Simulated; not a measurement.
Runs of the program on AlAs. The structure is cubic, space group F-43m (No. 216). Conventional cell: a = 5.661 Å, b = 5.661 Å, c = 5.661 Å, α = 90.00°, β = 90.00°, γ = 90.00°. As (site symmetry -43m) is surrounded by 4 Al at 2.45 Å. Around Al (site symmetry -43m) lie 4 As at 2.45 Å.

| task | level | spin | k mesh | cutoff (eV) | smearing | points for each segment of the path | mesh quality | gap on the mesh (eV) | pressure (GPa) |
| --- | --- | --- | --- | --- | --- | --- | --- | --- | --- |
| Born charges and dielectric tensor | PBEsol | off | 8 × 8 × 8 | 420 | fixed | - | not flagged | 1.33 | - |
| band structure | HSEsol | off | 4 × 4 × 4 | 420 | fermi-dirac 0.05 eV | 4 | coarse | (b) | (a) |
| single point | RPBE | off | 8 × 8 × 8 | 420 | gaussian 0.05 eV | - | not flagged | 1.52 | 4.2 |
| atomic charges | r2SCAN+D4 | SOC, no magnetisation | 6 × 6 × 6 | 500 | gaussian 0.05 eV | - | not flagged | 1.70 | 0.0 |
| single point | PBEsol | off | 8 × 8 × 8 | 420 | gaussian 0.1 eV | - | not flagged | 1.33 | 0.5 |

Alike in all rows: potentials or basis built-in PAW; cell as given.

Question: Fill in the values left out.

Answer: (a) -0.2; (b) 2.01.

Caveats: some runs use coarse meshes; the PAW data sets come from PBE, with cores solved anew for the run's functional, which leaves a small shift of forces and pressure; the thresholds are loose for stress (some runs).

A k mesh can miss the band edges, and rows without SOC leave out spin-orbit coupling on As.

Timing: 5 timed runs behind this (inputs of 2 atoms) needed 1.5 to 73 s of wall time each (median 27 s), on 2 threads of Arm Neoverse N1 or Arm Neoverse V1. Among them: PBEsol single point, 1.5 s; RPBE single point, 1.5 s; HSEsol band structure, 73 s. Each time covers all that its run computed. The hosts were shared with other jobs. The program was a development build.
